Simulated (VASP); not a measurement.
## Mo2N: single point with PBEsol

Crystal: Mo2N.

```
CELL_PARAMETERS angstrom
1.44078 0.83184 5.00210
-1.44078 0.83184 5.00210
0.00000 -1.66367 5.00210
ATOMIC_POSITIONS crystal
Mo 0.75799 0.75760 0.75406
Mo 0.23662 0.23205 0.26115
N 0.01008 0.98800 0.00555
```

The cell comes from a database or a generator and needn't be the stable form of this composition.

The cell isn't the ideal one: atoms moved at random, drawn with an rms of 0.05 Å.

- Program: VASP 6.6.1
- Task: single point
- Functional: PBEsol
- Potentials or basis: VASP PAW PBE potentials, release 64 (Mo_sv, N)
- Cutoff: 520 eV
- k mesh: 11 × 11 × 11
- Occupations: fermi-dirac, width 0.05 eV
- Spin: no spin polarisation
- Ladder: free
- Further INCAR settings: ALGO = Normal; EDIFF = 1e-07; NBANDS = 24

* Pressure: -5.9 GPa
* Largest force: 0.389 eV/Å
* Band gap on the k mesh: none (metal or under the smearing width)

Forces in eV/Å, atoms in the order of the input:
```
Mo   0.119 -0.128  0.154
Mo   0.058  0.175  0.189
N   -0.177 -0.047 -0.343
```

Stress tensor (GPa, compression positive):
```
-5.52  0.24  0.30
 0.24 -3.55 -1.21
 0.30 -1.21 -8.75
```

Levels at points of the mesh, in eV from the Fermi level:
```
           k point  band 14  band 15  band 16  band 17  band 18  band 19
(0.00, 0.00, 0.00)    -1.86    -1.50    -1.47    -0.41     0.39     0.47
```

Run time: 8.6 min on 1 thread of Intel(R) Xeon(R) 6975P-C (Granite Rapids), on a shared host, peak memory 0.63 GiB.

Caveat: the PAW data sets were made with another functional, which shifts forces and pressure a little.
